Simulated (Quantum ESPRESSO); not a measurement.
# InAs (F-43m) in Quantum ESPRESSO: notebook, part 2 of 2

Quantum ESPRESSO 7.5. The steps go on from the part before.

## 3. Band structure, PBE

Contents of pw.in:

```
&CONTROL
  calculation = 'scf'
  prefix = 'pwscf'
  outdir = './tmp'
  pseudo_dir = './pseudo'
  tprnfor = .true.
  tstress = .true.
  disk_io = 'low'
/
&SYSTEM
  ibrav = 0
  nat = 2
  ntyp = 2
  ecutwfc = 84
  nbnd = 21
  occupations = 'smearing'
  smearing = 'fd'
  degauss = 0.00367493
/
&ELECTRONS
  conv_thr = 4d-10
  electron_maxstep = 120
  mixing_beta = 0.5
/
ATOMIC_SPECIES
In   114.8180 In.upf
As    74.9216 As.upf
CELL_PARAMETERS angstrom
   0.0000000000    3.0180000000    3.0180000000
   3.0180000000    0.0000000000    3.0180000000
   3.0180000000    3.0180000000    0.0000000000
ATOMIC_POSITIONS crystal
In     0.0000000000    0.0000000000    0.0000000000
As     0.7500000000    0.7500000000    0.7500000000
K_POINTS automatic
8 8 8 0 0 0
```

Contents of bands.in:

```
&CONTROL
  calculation = 'bands'
  prefix = 'pwscf'
  outdir = './tmp'
  pseudo_dir = './pseudo'
  disk_io = 'low'
  verbosity = 'high'
/
&SYSTEM
  ibrav = 0
  nat = 2
  ntyp = 2
  ecutwfc = 84
  nbnd = 21
  occupations = 'smearing'
  smearing = 'fd'
  degauss = 0.00367493
/
&ELECTRONS
  conv_thr = 1d-08
  electron_maxstep = 120
  mixing_beta = 0.5
  diago_full_acc = .true.
/
ATOMIC_SPECIES
In   114.8180 In.upf
As    74.9216 As.upf
CELL_PARAMETERS angstrom
   0.0000000000    3.0180000000    3.0180000000
   3.0180000000    0.0000000000    3.0180000000
   3.0180000000    3.0180000000    0.0000000000
ATOMIC_POSITIONS crystal
In     0.0000000000    0.0000000000    0.0000000000
As     0.7500000000    0.7500000000    0.7500000000
K_POINTS crystal
60
 0.0000000000  0.0000000000  0.0000000000 1
 0.0625000000  0.0000000000  0.0625000000 1
 0.1250000000  0.0000000000  0.1250000000 1
 0.1875000000  0.0000000000  0.1875000000 1
 0.2500000000  0.0000000000  0.2500000000 1
 0.3125000000  0.0000000000  0.3125000000 1
 0.3750000000  0.0000000000  0.3750000000 1
 0.4375000000  0.0000000000  0.4375000000 1
 0.5000000000  0.0000000000  0.5000000000 1
 0.5000000000  0.0625000000  0.5625000000 1
 0.5000000000  0.1250000000  0.6250000000 1
 0.5000000000  0.1875000000  0.6875000000 1
 0.5000000000  0.2500000000  0.7500000000 1
 0.4375000000  0.3125000000  0.7500000000 1
 0.3750000000  0.3750000000  0.7500000000 1
 0.3375000000  0.3375000000  0.6750000000 1
 0.3000000000  0.3000000000  0.6000000000 1
 0.2625000000  0.2625000000  0.5250000000 1
 0.2250000000  0.2250000000  0.4500000000 1
 0.1875000000  0.1875000000  0.3750000000 1
 0.1500000000  0.1500000000  0.3000000000 1
 0.1125000000  0.1125000000  0.2250000000 1
 0.0750000000  0.0750000000  0.1500000000 1
 0.0375000000  0.0375000000  0.0750000000 1
 0.0000000000  0.0000000000  0.0000000000 1
 0.0625000000  0.0625000000  0.0625000000 1
 0.1250000000  0.1250000000  0.1250000000 1
 0.1875000000  0.1875000000  0.1875000000 1
 0.2500000000  0.2500000000  0.2500000000 1
 0.3125000000  0.3125000000  0.3125000000 1
 0.3750000000  0.3750000000  0.3750000000 1
 0.4375000000  0.4375000000  0.4375000000 1
 0.5000000000  0.5000000000  0.5000000000 1
 0.5250000000  0.4500000000  0.5250000000 1
 0.5500000000  0.4000000000  0.5500000000 1
 0.5750000000  0.3500000000  0.5750000000 1
 0.6000000000  0.3000000000  0.6000000000 1
 0.6250000000  0.2500000000  0.6250000000 1
 0.5833333333  0.2500000000  0.6666666667 1
 0.5416666667  0.2500000000  0.7083333333 1
 0.5000000000  0.2500000000  0.7500000000 1
 0.5000000000  0.2857142857  0.7142857143 1
 0.5000000000  0.3214285714  0.6785714286 1
 0.5000000000  0.3571428571  0.6428571429 1
 0.5000000000  0.3928571429  0.6071428571 1
 0.5000000000  0.4285714286  0.5714285714 1
 0.5000000000  0.4642857143  0.5357142857 1
 0.5000000000  0.5000000000  0.5000000000 1
 0.4821428571  0.4821428571  0.5357142857 1
 0.4642857143  0.4642857143  0.5714285714 1
 0.4464285714  0.4464285714  0.6071428571 1
 0.4285714286  0.4285714286  0.6428571429 1
 0.4107142857  0.4107142857  0.6785714286 1
 0.3928571429  0.3928571429  0.7142857143 1
 0.3750000000  0.3750000000  0.7500000000 1
 0.6250000000  0.2500000000  0.6250000000 1
 0.5937500000  0.1875000000  0.5937500000 1
 0.5625000000  0.1250000000  0.5625000000 1
 0.5312500000  0.0625000000  0.5312500000 1
 0.5000000000  0.0000000000  0.5000000000 1
```

Potentials or basis: PseudoDojo 0.4.1 SR PBE standard.

On the command line:

```console
$ OMP_NUM_THREADS=1 pw.x -in pw.in > pw.out
$ OMP_NUM_THREADS=1 pw.x -in bands.in > bands.out
```

The run converged. Its results:

| Quantity | Value |
| --- | --- |
| Free energy | -4694.9164 eV |
| Pressure | 4.4 GPa |
| Band gap on the k mesh | none (metal or under the smearing width) |

Levels at the corners of the path, in eV from the Fermi level:
```csv
point,band 12,band 13,band 14,band 15,band 16,band 17
Γ,-0.22,-0.05,-0.05,-0.05,3.87,3.87
X,-5.91,-2.39,-2.39,1.50,2.02,9.19
W,-5.76,-3.02,-2.94,4.20,4.26,4.98
K,-5.77,-3.34,-2.01,2.07,4.25,7.30
Γ,-0.22,-0.05,-0.05,-0.05,3.87,3.87
L,-5.84,-1.04,-1.04,0.92,4.64,4.64
U,-5.77,-3.34,-2.01,2.07,4.25,7.30
W,-5.76,-3.02,-2.94,4.20,4.26,4.98
L,-5.84,-1.04,-1.04,0.92,4.64,4.64
K,-5.77,-3.34,-2.01,2.07,4.25,7.30
U,-5.77,-3.34,-2.01,2.07,4.25,7.30
X,-5.91,-2.39,-2.39,1.50,2.02,9.19
```

Caveat: spin-orbit coupling is left out, which moves the levels of the heavy elements; this crystal is a semiconductor, whose small gap the functional closes, so the metal is an error of the method.

## 4. Single point, PBE+D3(BJ), 25.84 Å³/atom

pw.in, as its differences from that of step 3:

```diff
@@ -7,3 +7,3 @@
   tstress = .true.
-  disk_io = 'low'
+  disk_io = 'nowf'
 /
@@ -18,2 +18,4 @@
   degauss = 0.00367493
+  vdw_corr = 'grimme-d3'
+  dftd3_version = 4
 /
@@ -28,5 +30,5 @@
 CELL_PARAMETERS angstrom
-   0.0000000000    3.0180000000    3.0180000000
-   3.0180000000    0.0000000000    3.0180000000
-   3.0180000000    3.0180000000    0.0000000000
+   0.0000000000    2.9563908761    2.9563908761
+   2.9563908761    0.0000000000    2.9563908761
+   2.9563908761    2.9563908761    0.0000000000
 ATOMIC_POSITIONS crystal
```

On the command line:

```console
$ OMP_NUM_THREADS=1 pw.x -in pw.in > pw.out
```

The run converged. Its results:

| Property | Result |
| --- | --- |
| Free energy | -4695.4402 eV |
| Pressure | 7.0 GPa |
| Band gap on the k mesh | 0.15 eV, direct |

Caveat: spin-orbit coupling is left out, which moves the levels of the heavy elements.

## 5. Single point, PBE+D3(BJ), 26.39 Å³/atom

pw.in, as its differences from that of step 4:

```diff
@@ -30,5 +30,5 @@
 CELL_PARAMETERS angstrom
-   0.0000000000    2.9563908761    2.9563908761
-   2.9563908761    0.0000000000    2.9563908761
-   2.9563908761    2.9563908761    0.0000000000
+   0.0000000000    2.9772112161    2.9772112161
+   2.9772112161    0.0000000000    2.9772112161
+   2.9772112161    2.9772112161    0.0000000000
 ATOMIC_POSITIONS crystal
```

On the command line:

```console
$ OMP_NUM_THREADS=1 pw.x -in pw.in > pw.out
```

Results (log left out):

- Free energy: -4695.4827 eV
- Pressure: 5.3 GPa
- Band gap on the k mesh: none (metal or under the smearing width)

Caveat: pairwise dispersion overbinds metals, which lowers pressure and volume.

## 6. Single point, PBE+D3(BJ), 26.94 Å³/atom

pw.in, as its differences from that of step 5:

```diff
@@ -30,5 +30,5 @@
 CELL_PARAMETERS angstrom
-   0.0000000000    2.9772112161    2.9772112161
-   2.9772112161    0.0000000000    2.9772112161
-   2.9772112161    2.9772112161    0.0000000000
+   0.0000000000    2.9977443561    2.9977443561
+   2.9977443561    0.0000000000    2.9977443561
+   2.9977443561    2.9977443561    0.0000000000
 ATOMIC_POSITIONS crystal
```

Potentials or basis: PseudoDojo 0.4.1 SR PBE standard.

On the command line:

```console
$ OMP_NUM_THREADS=1 pw.x -in pw.in > pw.out
```

It converged, with:

```
Free energy            : -4695.5141 eV
Pressure               : 3.8 GPa
Band gap on the k mesh : none (metal or under the smearing width)
```

Caveat: pairwise dispersion overbinds metals, which lowers pressure and volume.

## 7. Single point, PBE+D3(BJ), 27.49 Å³/atom

pw.in, as its differences from that of step 6:

```diff
@@ -30,5 +30,5 @@
 CELL_PARAMETERS angstrom
-   0.0000000000    2.9977443561    2.9977443561
-   2.9977443561    0.0000000000    2.9977443561
-   2.9977443561    2.9977443561    0.0000000000
+   0.0000000000    3.0180000000    3.0180000000
+   3.0180000000    0.0000000000    3.0180000000
+   3.0180000000    3.0180000000    0.0000000000
 ATOMIC_POSITIONS crystal
```

On the command line:

```console
$ OMP_NUM_THREADS=1 pw.x -in pw.in > pw.out
```

It converged, with:

- Free energy: -4695.5356 eV
- Pressure: 2.4 GPa
- Band gap on the k mesh: none (metal or under the smearing width)

Caveat: pairwise dispersion overbinds metals, which lowers pressure and volume.

## 8. Single point, PBE+D3(BJ), 28.04 Å³/atom

pw.in, as its differences from that of step 7:

```diff
@@ -30,5 +30,5 @@
 CELL_PARAMETERS angstrom
-   0.0000000000    3.0180000000    3.0180000000
-   3.0180000000    0.0000000000    3.0180000000
-   3.0180000000    3.0180000000    0.0000000000
+   0.0000000000    3.0379873375    3.0379873375
+   3.0379873375    0.0000000000    3.0379873375
+   3.0379873375    3.0379873375    0.0000000000
 ATOMIC_POSITIONS crystal
```

On the command line:

```console
$ OMP_NUM_THREADS=1 pw.x -in pw.in > pw.out
```

Results (log left out):

```
Free energy            : -4695.5481 eV
Pressure               : 1.2 GPa
Band gap on the k mesh : none (metal or under the smearing width)
```

Caveat: pairwise dispersion overbinds metals, which lowers pressure and volume.

## 9. Single point, PBE+D3(BJ), 28.59 Å³/atom

pw.in, as its differences from that of step 8:

```diff
@@ -30,5 +30,5 @@
 CELL_PARAMETERS angstrom
-   0.0000000000    3.0379873375    3.0379873375
-   3.0379873375    0.0000000000    3.0379873375
-   3.0379873375    3.0379873375    0.0000000000
+   0.0000000000    3.0577150807    3.0577150807
+   3.0577150807    0.0000000000    3.0577150807
+   3.0577150807    3.0577150807    0.0000000000
 ATOMIC_POSITIONS crystal
```

Potentials or basis: PseudoDojo 0.4.1 SR PBE standard.

On the command line:

```console
$ OMP_NUM_THREADS=1 pw.x -in pw.in > pw.out
```

It converged, with:

| Property | Result |
| --- | --- |
| Free energy | -4695.5526 eV |
| Pressure | 0.1 GPa |
| Band gap on the k mesh | none (metal or under the smearing width) |

Caveat: pairwise dispersion overbinds metals, which lowers pressure and volume.

## 10. Single point, PBE+D3(BJ), 29.14 Å³/atom

pw.in, as its differences from that of step 9:

```diff
@@ -30,5 +30,5 @@
 CELL_PARAMETERS angstrom
-   0.0000000000    3.0577150807    3.0577150807
-   3.0577150807    0.0000000000    3.0577150807
-   3.0577150807    3.0577150807    0.0000000000
+   0.0000000000    3.0771914981    3.0771914981
+   3.0771914981    0.0000000000    3.0771914981
+   3.0771914981    3.0771914981    0.0000000000
 ATOMIC_POSITIONS crystal
```

On the command line:

```console
$ OMP_NUM_THREADS=1 pw.x -in pw.in > pw.out
```

The run converged. Its results:

| Quantity | Value |
| --- | --- |
| Free energy | -4695.5499 eV |
| Pressure | -0.9 GPa |
| Band gap on the k mesh | none (metal or under the smearing width) |

Caveat: pairwise dispersion overbinds metals, which lowers pressure and volume.

## 11. Equation of state, PBE+D3(BJ)

No new run: the results of the series are fitted here.

Results:

```
Equilibrium volume                      : 28.65 Å³/atom
Bulk modulus                            : 54 GPa
Pressure derivative of the bulk modulus : 4.6
```

Energy against volume, from the lowest point:
```tsv
volume (Å³/atom)	energy (meV/atom)
25.840	56.16
26.389	34.93
26.939	19.22
27.489	8.49
28.039	2.24
28.588	0.00
29.138	1.34
```

Zero-point motion and thermal expansion aren't in these numbers.

## 12. The runs side by side

```tsv
task	level	potentials or basis	cutoff (eV)	SCF threshold	gap on the mesh (eV)
band structure	r2SCAN	SG15 PBE 1.2	952	1e-08 Ry	none
band structure	PBE	PseudoDojo 0.4.1 SR PBE standard	1143	4e-10 Ry	none
equation of state	PBE+D3(BJ)	PseudoDojo 0.4.1 SR PBE standard	1143	4e-10 Ry	-
```

Alike in all rows: no spin polarisation; cell as given; k mesh 8 × 8 × 8; smearing fermi-dirac 0.05 eV.

Caveats: spin-orbit coupling is left out, which moves the levels of the heavy elements (some runs); this crystal is a semiconductor, whose small gap the functional closes, so the metal is an error of the method (some runs); the potentials were made for another functional, which shifts forces and pressure (some runs); with symmetry on, this program's meta-GGA energies come out too high by up to tenths of an eV an atom and by a volume-dependent amount, so energies, forces, stress and fitted or relaxed cells aren't listed (some runs).

Absolute energies hang on the potentials; compare differences alone.

## 13. How close it comes

Step 2. A measured gap of InAs is 0.418 eV (direct; 4.2 K; a printed reference work, data compilation); the calculated 0.00 eV misses it by -0.42 eV. Spin-orbit coupling on As, In is left out. The value is that of r2SCAN on a finite k mesh, which can miss the band edges, without temperature or zero-point motion.

Step 3. Against the measured gap of InAs, 0.418 eV (direct; 4.2 K; a printed reference work, data compilation), the calculated 0.00 eV is off by -0.42 eV. Spin-orbit coupling on As, In is left out. The value is that of PBE on a finite k mesh, which can miss the band edges, without temperature or zero-point motion. Semilocal functionals fall short of measured gaps as a rule.
